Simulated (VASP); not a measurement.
# CaF₂: how does this run end? (band structure)

CaF₂, Fm-3m (no. 225), 3 atoms in the cell. r2SCAN; PAW potentials Ca_sv, F (PBE set).

INCAR:
```
ALGO = Normal ; EDIFF = 1E-6
EFERMI = MIDGAP ; ENCUT = 460
GGA_COMPAT = False ; ISMEAR = -5
LASPH = True ; LCHARG = False
LMIXTAU = True ; LREAL = False
LWAVE = False ; METAGGA = R2SCAN
NBANDS = 25 ; NELM = 71
PREC = Accurate ; SIGMA = 0.03
```

KPOINTS:
```
Automatic mesh
0
Gamma
  1 1 1
  0 0 0
```

KPOINTS_OPT:
```
path GXWKGLUWLK,UX
12
line-mode
reciprocal
 0.0000000000  0.0000000000  0.0000000000  G
 0.5000000000  0.0000000000  0.5000000000  X

 0.5000000000  0.0000000000  0.5000000000  X
 0.5000000000  0.2500000000  0.7500000000  W

 0.5000000000  0.2500000000  0.7500000000  W
 0.3750000000  0.3750000000  0.7500000000  K

 0.3750000000  0.3750000000  0.7500000000  K
 0.0000000000  0.0000000000  0.0000000000  G

 0.0000000000  0.0000000000  0.0000000000  G
 0.5000000000  0.5000000000  0.5000000000  L

 0.5000000000  0.5000000000  0.5000000000  L
 0.6250000000  0.2500000000  0.6250000000  U

 0.6250000000  0.2500000000  0.6250000000  U
 0.5000000000  0.2500000000  0.7500000000  W

 0.5000000000  0.2500000000  0.7500000000  W
 0.5000000000  0.5000000000  0.5000000000  L

 0.5000000000  0.5000000000  0.5000000000  L
 0.3750000000  0.3750000000  0.7500000000  K

 0.6250000000  0.2500000000  0.6250000000  U
 0.5000000000  0.0000000000  0.5000000000  X
```

POSCAR:
```
CaF2
1.0
    0.0000000000      2.7310000000      2.7310000000
    2.7310000000      0.0000000000      2.7310000000
    2.7310000000      2.7310000000      0.0000000000
Ca F
1 2
Direct
    0.0000000000      0.0000000000      0.0000000000
    0.7500000000      0.7500000000      0.7500000000
    0.2500000000      0.2500000000      0.2500000000
```

Commands:
```
cat potpaw_PBE.64/Ca_sv/POTCAR potpaw_PBE.64/F/POTCAR > POTCAR
mpirun -np 1 vasp_std > vasp.out
```

## Answer

VASP stops with «IBZKPT: tetrahedron method fails for NKPT<4. NKPT = 1».

Cause: tetrahedra on too few k points. The tetrahedron method (ISMEAR = -5 or -4) interpolates between k points, and needs at least four that differ by symmetry.

k mesh: 1 × 1 × 1 becomes 6 × 6 × 6.

Changes that mend it:
```
- ISMEAR = -5
+ ISMEAR = 0
```

The faulty run was also given a lower NELM, to keep it short.
